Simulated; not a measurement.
**Bi₂Se₃: N interstitial**

The calculation used DFT PBE, scalar-relativistic, plane waves, PAW. Run with 420 eV cutoff, 2×2×2 k-mesh, shifted by half a step, Gaussian smearing of 0.01 eV, collinear spin.

Host crystal, relaxed:

```
CELL_PARAMETERS angstrom
2.09458 1.20931 10.50463
-2.09458 1.20931 10.50463
0.00000 -2.41862 10.50463
ATOMIC_POSITIONS crystal
Bi 0.39525 0.39525 0.39525
Bi 0.60475 0.60475 0.60475
Se 0.00000 0.00000 0.00000
Se 0.22185 0.22185 0.22185
Se 0.77815 0.77815 0.77815
```

Supercell of 45 atoms, rows in host cell vectors: 2 0 -1; 1 0 -2; -3 3 0. Atoms relax at the host's cell, keeping the symmetry that the supercell leaves at the site. The cell is small, so energies carry finite-size errors of tenths of an eV. The host's Kohn–Sham gap is 0.70 eV.

Spin-orbit coupling is left out, which matters for the bands and energies of heavy elements.

Defect: N interstitial at (0.500, 0.500, 0.500) of the host cell, charge 0.

Q: Give the relaxed supercell.

A:
```
CELL_PARAMETERS angstrom
4.18917 4.83723 10.50463
2.09458 6.04654 -10.50463
-12.56750 0.00000 0.00000
ATOMIC_POSITIONS crystal
Bi 0.65846 0.47268 0.79779
Bi 0.65796 0.47259 0.46507
Bi 0.99208 0.80654 0.79862
Bi 0.66021 0.47165 0.13185
Bi 0.99248 0.80712 0.46507
Bi 0.32511 0.13933 0.79779
Bi 0.99244 0.80726 0.13191
Bi 0.32520 0.13963 0.46483
Bi 0.32465 0.13948 0.13191
Bi 0.00871 0.19407 0.86826
Bi 0.00820 0.19398 0.53554
Bi 0.34147 0.52703 0.86850
Bi 0.00646 0.19502 0.20148
Bi 0.34156 0.52734 0.53554
Bi 0.67418 0.85955 0.86826
Bi 0.34201 0.52719 0.20142
Bi 0.67459 0.86012 0.53472
Bi 0.67423 0.85941 0.20142
Se 0.99995 0.99995 0.66667
Se 0.00004 0.00118 0.33302
Se 0.33333 0.33333 0.66667
Se 0.99974 0.00088 0.00062
Se 0.33184 0.33299 0.33302
Se 0.66672 0.66672 0.66667
Se 0.33482 0.33368 0.00031
Se 0.66692 0.66579 0.33271
Se 0.66663 0.66549 0.00031
Se 0.36970 0.70412 0.74073
Se 0.36980 0.70381 0.40690
Se 0.70354 0.03708 0.74062
Se 0.36973 0.70402 0.07375
Se 0.70309 0.03709 0.40690
Se 0.03662 0.37104 0.74073
Se 0.70116 0.03560 0.07304
Se 0.03691 0.37178 0.40869
Se 0.03744 0.37188 0.07304
Se 0.29686 0.96285 0.92644
Se 0.29697 0.96255 0.59260
Se 0.62976 0.29488 0.92464
Se 0.29694 0.96264 0.25958
Se 0.63005 0.29563 0.59260
Se 0.96358 0.62957 0.92644
Se 0.62923 0.29478 0.26030
Se 0.96313 0.62958 0.59271
Se 0.96551 0.63107 0.26030
N 0.83333 0.33333 0.16667
```
Around the defect: 2 Se at 2.99 Å, 4 Se at 3.00 Å, 2 Bi at 3.27 Å. The run ended with a moment of 3.00 μB, which may not be the ground spin state.

Cost: 2 runs of about 13 core-minutes in all, on AMD EPYC 9R45 (Zen 5) (shared hosts).